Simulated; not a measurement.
# MgSe: a single-point run

The task is a single-point run on MgSe. The structure is shown as the input types it.

The COD entry's cell or inner coordinates are ideal or old and differ from later refinements, so a difference from it is no clean test against experiment.

Method: density functional or hybrid calculation with the settings of its input, plane waves (as first typed).

4 further runs of the same task are left out: 4 that didn't finish.

**1. Starting point**

The structure is cubic, space group Fm-3m (No. 225). Conventional cell: a = 5.473 Å, b = 5.473 Å, c = 5.473 Å, α = 90.00°, β = 90.00°, γ = 90.00°. Around Mg (site symmetry m-3m) lie 6 Se at 2.74 Å. Around Se (site symmetry m-3m) lie 6 Mg at 2.74 Å.

As a file:

```
CELL_PARAMETERS angstrom
0.00000 2.73628 2.73628
2.73628 0.00000 2.73628
2.73628 2.73628 0.00000
ATOMIC_POSITIONS crystal
Mg 0.00000 0.00000 0.00000
Se 0.50000 0.50000 0.50000
```

**2. The calculation**

File input.yaml:

```yaml
crystal:
  lattice:
    - [0.0, 2.7362756105, 2.7362756105]
    - [2.7362756105, 0.0, 2.7362756105]
    - [2.7362756105, 2.7362756105, 0.0]
  atoms:
    - { symbol: Mg, position: [0.0, 0.0, 0.0] }
    - { symbol: Se, position: [0.5, 0.5, 0.5] }
kpoints:
  mp_grid: { grid: [6, 6, 6] }
hamiltonian:
  xc: pbe
scf:
  occupations: { method: fixed }
  n_extra_bands: 4
  mixing: { beta: 0.005 }
  max_iter: 52
output:
  forces: true
  stress: true
  eigenvalues: true
```

The run is started by

```bash
> dft run input.yaml --threads 4 --pin off --max-ram 3686MiB --backend cpu --events-out ev --progress --plain --runs-dir out
```

Q: Will this input give a usable result? If not, why, and what should change?

The run converged and reported no error, with warnings (negative dielectric reading). That alone doesn't make the input a sound one.

In the input, scf.mixing.beta is 0.005. What could go wrong: mixing too weak. Here it converged all the same; such a setting changes the road, not the converged state.

Run again and compare: delete scf.mixing.beta (the default then holds).

Of two timed runs behind this (inputs of 2 atoms), the shorter took 1.3 s of wall time and the longer 3 s, on 4 threads (processor not recorded). Among them: PBE single point, 1.3 s. The program was a development build.
